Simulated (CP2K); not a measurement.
CSO:

```
S O C
1.0
     4.30834    0.00000    0.00000
    -0.72857    4.24629    0.00000
    -0.72857   -0.86423    4.15741
S O C
1 1 1
Direct
  0.54100 0.54100 0.54100
  0.99149 0.99149 0.99149
  0.79770 0.79770 0.79770
```

The cell comes from a database or a generator and needn't be the stable form of this composition.

Base run:

* Program: CP2K 2026.2
* Functional: PBE
* Potentials or basis: GTH_POTENTIALS S GTH-PADE-q6, O GTH-PADE-q6, C GTH-PADE-q4; DZVP-MOLOPT-SR-GTH basis
* Density cutoff: 8163 eV
* k mesh: 7 × 7 × 7
* Occupations: fermi-dirac, width 0.05 eV
* Spin: no spin polarisation

Its results: band gap on the k mesh 5.04 eV, indirect (least direct gap 5.08 eV); pressure -1.1 GPa; largest force 0.809 eV/Å.

Question: The run is repeated on the same cell with these changes: potentials or basis from GTH_POTENTIALS S GTH-PADE-q6, O GTH-PADE-q6, C GTH-PADE-q4; DZVP-MOLOPT-SR-GTH basis to GTH_POTENTIALS S GTH-PBE-q6, O GTH-PBE-q6, C GTH-PBE-q4; DZVP-MOLOPT-SR-GTH basis; potentials from S GTH-PADE-q6 of GTH_POTENTIALS, O GTH-PADE-q6 of GTH_POTENTIALS, C GTH-PADE-q4 of GTH_POTENTIALS to S GTH-PBE-q6 of GTH_POTENTIALS, O GTH-PBE-q6 of GTH_POTENTIALS, C GTH-PBE-q4 of GTH_POTENTIALS. What comes out?

Answer: Band gap on the k mesh 5.08 eV, indirect (least direct gap 5.11 eV); pressure 0.6 GPa; largest force 0.273 eV/Å.

Caveats: an odd mesh through Γ misses points on the zone boundary, where band edges often lie; the basis of atomic orbitals isn't converged, which shifts pressures, moduli and gaps; the potentials were made for another functional, which shifts forces and pressure (some runs).

Two timed runs behind this (PBE single point; inputs of 3 atoms) took 16 s of wall time each, on one thread of Arm Neoverse N1. Launch command: `OMP_NUM_THREADS=1 cp2k.psmp -i cso_scf.inp -o cso_scf.out`. The hosts were shared, so the times are rough.
